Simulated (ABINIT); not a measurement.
# HgS (Fm-3m) in ABINIT: single point with r2SCAN

Aim: the single point of HgS with r2SCAN.

Everything below comes from runs of ABINIT 10.8.3 (patched build). Logs are shortened: lines on timing, memory, paths and dates and some standing lists are left out, and cuts for length are marked. The log counts tension as positive stress, the text compression.

### 1 The crystal as given

It takes space group Fm-3m (No. 225, cubic). The conventional cell has a = 5.582 Å, b = 5.582 Å, c = 5.582 Å, α = 90.00°, β = 90.00°, γ = 90.00°. Hg (site symmetry m-3m) has 6 S at 2.79 Å as nearest neighbours. Around S (site symmetry m-3m) lie 6 Hg at 2.79 Å.

Measurements of this composition are mostly on another form, of space group No. 152.

### 2 Single point, r2SCAN

Contents of run.abi:

```
# Pseudopotentials
pp_dirpath "./"
pseudos "Hg.GGA_PBE-JTH.xml, S.GGA_PBE-JTH.xml"

# Structure
acell 3*1.0 Angstrom
rprim
     0.0000000000     2.7907650000     2.7907650000
     2.7907650000     0.0000000000     2.7907650000
     2.7907650000     2.7907650000     0.0000000000
ntypat 2
znucl 80 16
natom 2
typat 1 2
xcart
     0.0000000000     0.0000000000     0.0000000000
     5.2737815282     5.2737815282     5.2737815282

# Plane-wave basis
ecut 24.0
pawecutdg 46.0

# k points
kptopt 1
ngkpt 10 10 10
nshiftk 1
shiftk 0.0 0.0 0.0

# Exchange and correlation
ixc -497498
usekden 1
pawxcdev 0

# Bands and occupations
nband 13
occopt 3
tsmear 0.00183747

# SCF cycle
nstep 100
tolvrs 1.0e-7

# Output
iomode 3
prtwf 0
prtden 0
prteig 0
prtebands 0
```

Potentials or basis: JTH PAW PBE v2.0.

Command:

```bash
$ abinit run.abi > log 2>&1
```

run.abo:

```text
.Version 10.8.3 of ABINIT
 Symmetries : space group Fm -3 m (#225); Bravais cF (face-center cubic)
================================================================================
 Values of the parameters that define the memory need of the present run
     intxc =       0    ionmov =       0      iscf =      17    lmnmax =      18
     lnmax =       6     mgfft =      36  mpssoang =       3    mqgrid =    3001
     natom =       2  nloc_mem =       2    nspden =       1   nspinor =       1
    nsppol =       1      nsym =      48    n1xccc =       1    ntypat =       2
    occopt =       3   xclevel =       2
       mpw =        1663          nfft =       46656          nkpt =          47
 PAW method is used; the additional fine FFT grid is defined by:
   mgfftf=        48    nfftf =    110592
================================================================================
================================================================================

--------------------------------------------------------------------------------
------------- Echo of variables that govern the present computation ------------
--------------------------------------------------------------------------------
 -outvars: echo values of preprocessed input variables --------
            acell      1.8897261259E+00  1.8897261259E+00  1.8897261259E+00 Bohr
              amu      2.00590000E+02  3.20660000E+01
             ecut      2.40000000E+01 Hartree
              ixc     -497498
         kptrlatt       10    0    0      0   10    0      0    0   10
          kptrlen      7.45825337E+01
            natom           2
            nband          13
            ngfft          36      36      36
          ngfftdg          48      48      48
             nkpt          47
            nstep         100
             nsym          48
           ntypat           2
           occopt           3
        pawecutdg      4.60000000E+01 Hartree
         pawxcdev           0
           prtden           0
        prtebands           0
           prteig           0
          prtkden           1
            prtwf           0
            rprim      0.0000000000E+00  2.7907650000E+00  2.7907650000E+00
                       2.7907650000E+00  0.0000000000E+00  2.7907650000E+00
                       2.7907650000E+00  2.7907650000E+00  0.0000000000E+00
          spgroup         225
           tolvrs      1.00000000E-07
           tsmear      1.83747000E-03 Hartree
            typat      1  2
          usekden           1
           useylm           1
           xangst      0.0000000000E+00  0.0000000000E+00  0.0000000000E+00
                       2.7907650000E+00  2.7907650000E+00  2.7907650000E+00
            xcart      0.0000000000E+00  0.0000000000E+00  0.0000000000E+00
                       5.2737815318E+00  5.2737815318E+00  5.2737815318E+00
             xred      0.0000000000E+00  0.0000000000E+00  0.0000000000E+00
                       5.0000000000E-01  5.0000000000E-01  5.0000000000E-01
            znucl       80.00000   16.00000

================================================================================

 chkinp: Checking input parameters for consistency.

================================================================================
== DATASET  1 ==================================================================

--- !DatasetInfo
iteration_state: {dtset: 1, }
dimensions: {natom: 2, nkpt: 47, mband: 13, nsppol: 1, nspinor: 1, nspden: 1, mpw: 1663, }
cutoff_energies: {ecut:  24.0, pawecutdg:  46.0, }
electrons: {nelect:   1.80000000E+01, charge:   0.00000000E+00, occopt:   3.00000000E+00, tsmear:   1.83747000E-03, }
meta: {optdriver: 0, ionmov: 0, optcell: 0, iscf: 17, paral_kgb: 0, }
...

 Real(R)+Recip(G) space primitive vectors, cartesian coordinates (Bohr,Bohr^-1):
 R(1)=  0.0000000  5.2737815  5.2737815  G(1)= -0.0948086  0.0948086  0.0948086
 R(2)=  5.2737815  0.0000000  5.2737815  G(2)=  0.0948086 -0.0948086  0.0948086
 R(3)=  5.2737815  5.2737815  0.0000000  G(3)=  0.0948086  0.0948086 -0.0948086
 Unit cell volume ucvol=  2.9335696E+02 bohr^3
 Angles (23,13,12)=  6.00000000E+01  6.00000000E+01  6.00000000E+01 degrees

 Coarse grid specifications (used for wave-functions):

 getcut: wavevector=  0.0000  0.0000  0.0000  ngfft=  36  36  36
         ecut(hartree)=     24.000   => boxcut(ratio)=   2.18874

 Fine grid specifications (used for densities):

 getcut: wavevector=  0.0000  0.0000  0.0000  ngfft=  48  48  48
         ecut(hartree)=     46.000   => boxcut(ratio)=   2.10795

--- Pseudopotential description ------------------------------------------------
[... 54 lines left out ...]
 Total kinetic energy density [Ha/Bohr^3]
)     Maximum=    5.5051E-01  at reduced coord.    0.9583    0.9583    0.9583
)     Minimum=    1.2246E-03  at reduced coord.    0.0000    0.0000    0.0000
   Integrated=    1.5177E+01
--------------------------------------------------------------------------------

 Cartesian components of stress tensor (hartree/bohr^3)
  sigma(1 1)=  7.42762781E-05  sigma(3 2)=  0.00000000E+00
  sigma(2 2)=  7.42762781E-05  sigma(3 1)=  0.00000000E+00
  sigma(3 3)=  7.42762781E-05  sigma(2 1)=  0.00000000E+00

--- !ResultsGS
iteration_state: {dtset: 1, }
comment   : Summary of ground state results
lattice_vectors:
- [  0.0000000,   5.2737815,   5.2737815, ]
- [  5.2737815,   0.0000000,   5.2737815, ]
- [  5.2737815,   5.2737815,   0.0000000, ]
lattice_lengths: [   7.45825,    7.45825,    7.45825, ]
lattice_angles: [ 60.000,  60.000,  60.000, ] # degrees, (23, 13, 12)
lattice_volume:   2.9335696E+02
convergence: {deltae: -5.359E-09, res2:  8.284E-08, residm:  1.103E-05, diffor: null, }
etotal    :   1.86427462E-01
entropy   :   0.00000000E+00
fermie    :   1.57199962E-01
cartesian_stress_tensor: # hartree/bohr^3
- [  7.42762781E-05,   0.00000000E+00,   0.00000000E+00, ]
- [  0.00000000E+00,   7.42762781E-05,   0.00000000E+00, ]
- [  0.00000000E+00,   0.00000000E+00,   7.42762781E-05, ]
pressure_GPa:  -2.1853E+00
xred      :
- [  0.0000E+00,   0.0000E+00,   0.0000E+00, Hg]
- [  5.0000E-01,   5.0000E-01,   5.0000E-01,  S]
cartesian_forces: # hartree/bohr
- [ -0.00000000E+00,  -0.00000000E+00,  -0.00000000E+00, ]
- [ -0.00000000E+00,  -0.00000000E+00,  -0.00000000E+00, ]
force_length_stats: {min:   0.00000000E+00, max:   0.00000000E+00, mean:   0.00000000E+00, }
...

 Integrated electronic density in atomic spheres:
 ------------------------------------------------
 Atom  Sphere_radius  Integrated_density
    1        2.40020          9.86443641
    2        1.90380          3.48852887

================================================================================

 ----iterations are completed or convergence reached----

 Mean square residual over all n,k,spin=   18.122E-09; max=  11.026E-06
 reduced coordinates (array xred) for    2 atoms
       0.000000000000      0.000000000000      0.000000000000
       0.500000000000      0.500000000000      0.500000000000
 rms dE/dt=  0.0000E+00; max dE/dt=  0.0000E+00; dE/dt below (all hartree)
    1       0.000000000000      0.000000000000      0.000000000000
    2       0.000000000000      0.000000000000      0.000000000000

 cartesian coordinates (angstrom) at end:
    1      0.00000000000000     0.00000000000000     0.00000000000000
    2      2.79076500000000     2.79076500000000     2.79076500000000

 cartesian forces (hartree/bohr) at end:
    1     -0.00000000000000    -0.00000000000000    -0.00000000000000
    2     -0.00000000000000    -0.00000000000000    -0.00000000000000
 frms,max,avg= 0.0000000E+00 0.0000000E+00   0.000E+00  0.000E+00  0.000E+00 h/b

 cartesian forces (eV/Angstrom) at end:
    1     -0.00000000000000    -0.00000000000000    -0.00000000000000
    2     -0.00000000000000    -0.00000000000000    -0.00000000000000
 frms,max,avg= 0.0000000E+00 0.0000000E+00   0.000E+00  0.000E+00  0.000E+00 e/A
 length scales=  1.889726125908  1.889726125908  1.889726125908 bohr
              =  1.000000000000  1.000000000000  1.000000000000 angstroms
 Fermi (or HOMO) energy (hartree) =   0.15720   Average Vxc (hartree)=  -0.38988
 Eigenvalues (hartree) for nkpt=  47  k points:
 kpt#   1, nband= 13, wtk=  0.00100, kpt=  0.0000  0.0000  0.0000 (reduced coord)
  -0.34652   -0.08009   -0.08009   -0.08009   -0.08009   -0.08009    0.10950    0.10950
   0.10950    0.13563    0.52574    0.52574    0.52574
      occupation numbers for kpt#   1
   2.00000    2.00000    2.00000    2.00000    2.00000    2.00000    2.00000    2.00000
   2.00000    1.99998    0.00000    0.00000    0.00000
 prteigrs : prtvol=0 or 1, do not print more k-points.

--- !EnergyTerms
iteration_state     : {dtset: 1, }
comment             : Components of total free energy in Hartree
kinetic             :  1.51769870184480E+01
hartree             :  8.93028281968598E+00
xc                  : -6.53350107759023E+00
Ewald energy        : -4.65603619927089E+01
psp_core            :  2.82295649287957E+00
local_psp           : -2.78976329280383E+01
PAW spherical_terms :  5.42481775015049E+01
internal            :  1.86907834181014E-01
'-kT*entropy'       : -2.67665427743892E-04
total_energy        :  1.86640168753270E-01
total_energy_eV     :  5.07873772096030E+00
...

--- !EnergyTermsDC
iteration_state     : {dtset: 1, }
comment             : '"Double-counting" decomposition of free energy'
band_energy         : -1.04438938216148E+00
Ewald energy        : -4.65603619927089E+01
psp_core            :  2.82295649287957E+00
xc_dc               : -7.70629409954203E+00
PAW spherical_terms :  5.26747841085118E+01
internal            :  1.86695126979032E-01
'-kT*entropy'       : -2.67665427743892E-04
total_energy_dc     :  1.86427461551288E-01
total_energy_dc_eV  :  5.07294966312987E+00
...

--- !EnergyTermsWithPAWCore
iteration_state     : {dtset: 1, }
comment             : 'Components of total free energy, including PAW core contributions'
Total energy        : -2.00226082552286E+04
Total energy DC     : -2.00226084679358E+04
Total energy (eV)   : -5.44842926884992E+05
Total energy DC (eV): -5.44842932673050E+05
...

 Cartesian components of stress tensor (hartree/bohr^3)
  sigma(1 1)=  7.42762781E-05  sigma(3 2)=  0.00000000E+00
  sigma(2 2)=  7.42762781E-05  sigma(3 1)=  0.00000000E+00
  sigma(3 3)=  7.42762781E-05  sigma(2 1)=  0.00000000E+00

-Cartesian components of stress tensor (GPa)         [Pressure= -2.1853E+00 GPa]
- sigma(1 1)=  2.18528355E+00  sigma(3 2)=  0.00000000E+00
- sigma(2 2)=  2.18528355E+00  sigma(3 1)=  0.00000000E+00
- sigma(3 3)=  2.18528355E+00  sigma(2 1)=  0.00000000E+00

== END DATASET(S) ==============================================================
================================================================================

 -outvars: echo values of variables after computation  --------
            acell      1.8897261259E+00  1.8897261259E+00  1.8897261259E+00 Bohr
           etotal      1.8642746155E-01
            fcart     -0.0000000000E+00 -0.0000000000E+00 -0.0000000000E+00
                      -0.0000000000E+00 -0.0000000000E+00 -0.0000000000E+00
            rprim      0.0000000000E+00  2.7907650000E+00  2.7907650000E+00
                       2.7907650000E+00  0.0000000000E+00  2.7907650000E+00
                       2.7907650000E+00  2.7907650000E+00  0.0000000000E+00
           strten      7.4276278139E-05  7.4276278139E-05  7.4276278139E-05
                       0.0000000000E+00  0.0000000000E+00  0.0000000000E+00
           xangst      0.0000000000E+00  0.0000000000E+00  0.0000000000E+00
                       2.7907650000E+00  2.7907650000E+00  2.7907650000E+00
             xred      0.0000000000E+00  0.0000000000E+00  0.0000000000E+00
                       5.0000000000E-01  5.0000000000E-01  5.0000000000E-01
 Calculation completed.
```

Wall time 3.3 min (1 thread of Arm Neoverse V2, shared host); peak memory 0.18 GiB.

What came out:

| Item | Value |
| --- | --- |
| Free energy | 5.0729 eV |
| Pressure | -2.2 GPa |
| Band gap on the k mesh | none (metal or under the smearing width) |
| Valence electrons inside the program's atomic spheres | Hg 9.86; S 3.49 |

Levels at points of the mesh, in eV from the Fermi level:
| k point | band 5 | band 6 | band 7 | band 8 | band 9 | band 10 | band 11 | band 12 | band 13 |
| --- | --- | --- | --- | --- | --- | --- | --- | --- | --- |
| (0.00, 0.00, 0.00) | -6.46 | -6.46 | -1.30 | -1.30 | -1.30 | -0.59 | 10.03 | 10.03 | 10.03 |
| (0.50, 0.00, 0.00) | -6.14 | -6.14 | -5.02 | 0.08 | 0.08 | 3.59 | 5.06 | 6.03 | 6.03 |
| (0.50, 0.50, 0.00) | -6.04 | -5.42 | -4.44 | -2.54 | -2.54 | -1.48 | 7.03 | 9.64 | 11.25 |

Caveat: totals of a meta-GGA on PAW files have another zero than those of a GGA; the PAW data sets were made with another functional, which shifts forces and pressure a little. The run has no spin-orbit coupling, so splittings on Hg are missing.
